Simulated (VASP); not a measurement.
Sc3InB:

```
Sc In B
1.0
     4.56000    0.00000    0.00000
     0.00000    4.56000    0.00000
     0.00000    0.00000    4.56000
Sc In B
3 1 1
Direct
  0.00000 0.50000 0.50000
  0.50000 0.00000 0.50000
  0.50000 0.50000 0.00000
  0.00000 0.00000 0.00000
  0.50000 0.50000 0.50000
```

| Quantity | Value |
| --- | --- |
| Program | VASP 6.6.1 |
| Task | relaxation of cell and atoms |
| Functional | PBE |
| Potentials or basis | VASP PAW PBE potentials, release 64 (Sc_sv, In_d, B) |
| Cutoff | 600 eV |
| k mesh | 4 × 4 × 4 |
| Occupations | gaussian, width 0.1 eV |
| Spin | no spin polarisation |

At the start: pressure 7.9 GPa; volume 18.96 Å³/atom.

Where does the relaxation end?

Over 3 steps the energy falls by 39.5 meV/atom and the volume is 20.67 Å³/atom (+9.0 %); space group Pm-3m (No. 221, to 0.05 Å).

The path:
```
step  energy change (eV)  largest force (eV/Å)  pressure (GPa)  volume (Å³)
   1              0.0000                0.0000            7.94        94.82
   2             -0.1421                0.0000           -3.40       108.32
   3             -0.1973                0.0000            0.00       103.33
```

Final structure:
```cif
data_structure
_symmetry_space_group_name_H-M 'P 1'
_symmetry_Int_Tables_number 1
_cell_length_a 4.6925
_cell_length_b 4.6925
_cell_length_c 4.6925
_cell_angle_alpha 90.000
_cell_angle_beta 90.000
_cell_angle_gamma 90.000
_cell_volume 103.33
loop_
_atom_site_label
_atom_site_type_symbol
_atom_site_fract_x
_atom_site_fract_y
_atom_site_fract_z
_atom_site_occupancy
Sc1 Sc 0.00000 0.50000 0.50000 1
Sc2 Sc 0.50000 0.00000 0.50000 1
Sc3 Sc 0.50000 0.50000 0.00000 1
In1 In 0.00000 0.00000 0.00000 1
B1 B 0.50000 0.50000 0.50000 1
```

Cost: the PBE cell relaxation behind this (5 atoms in its input) took 61 s (wall time) on one MPI rank of Intel Xeon Platinum 8488C (Sapphire Rapids). Command: `mpirun -np 1 vasp_std > vasp.out`. The host was shared with other jobs.
